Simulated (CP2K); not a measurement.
The system is Si2Ni.

```
CELL_PARAMETERS angstrom
3.82262 0.00000 0.00000
1.91131 3.31049 0.00000
1.91131 1.10350 3.12116
ATOMIC_POSITIONS crystal
Ni 0.00000 0.00000 0.00000
Si 0.75000 0.75000 0.75000
Si 0.25000 0.25000 0.25000
```

Program: CP2K 2026.2. Alike in all runs: task band structure; spin collinear, ferromagnetic start; cell as given; k mesh 9 × 9 × 9.

Problem. Order these runs on this cell by their pressure, lowest first.
A. level LDA; potentials or basis GTH_POTENTIALS Ni GTH-PADE-q18, Si GTH-PADE-q4; TZVP-MOLOPT-SR-GTH, TZVP-MOLOPT-PBE-GTH basis; smearing fermi-dirac 0.0259 eV; EPS_DEFAULT 1.0E-10; points a segment of the path (NPOINTS) 8; bands added on the path 2; CUTOFF of the grids 600 Ry
B. level r2SCAN; potentials or basis POTENTIAL_UZH Ni GTH-SCAN-q18, Si GTH-SCAN-q4; TZVP-MOLOPT-SR-GTH, TZVP-MOLOPT-SCAN-GTH basis; smearing fermi-dirac 0.0259 eV; EPS_DEFAULT 1.0E-9; points a segment of the path (NPOINTS) 6; bands added on the path 4; CUTOFF of the grids 850 Ry
C. level PBEsol; potentials or basis GTH_POTENTIALS Ni GTH-PBE-q18; POTENTIAL_UZH Si GTH-PBE-q4; TZVP-MOLOPT-SR-GTH, TZVP-MOLOPT-PBE-GTH basis; smearing fermi-dirac 0.01 eV; EPS_DEFAULT 1.0E-10; points a segment of the path (NPOINTS) 6; bands added on the path 2; CUTOFF of the grids 600 Ry

Solution. A (-4.8 GPa), B (-1.3 GPa), C (0.6 GPa).

Caveats: the basis of atomic orbitals isn't converged, which shifts pressures, moduli and gaps; the potentials were made for another functional, which shifts forces and pressure (some runs).

Runs at the PBE level aren't shown here.

Wall time of the runs with 3 atoms in the input: LDA band structure, 2.6 min; PBEsol band structure, 3.1 min; r2SCAN band structure, 6.6 min. They ran on one thread of Arm Neoverse V2. Launch command: `OMP_NUM_THREADS=1 cp2k.psmp -i si2ni_bands.inp -o si2ni_bands.out`. This isn't a like-for-like benchmark. The hosts were shared with other jobs, which can slow a run.
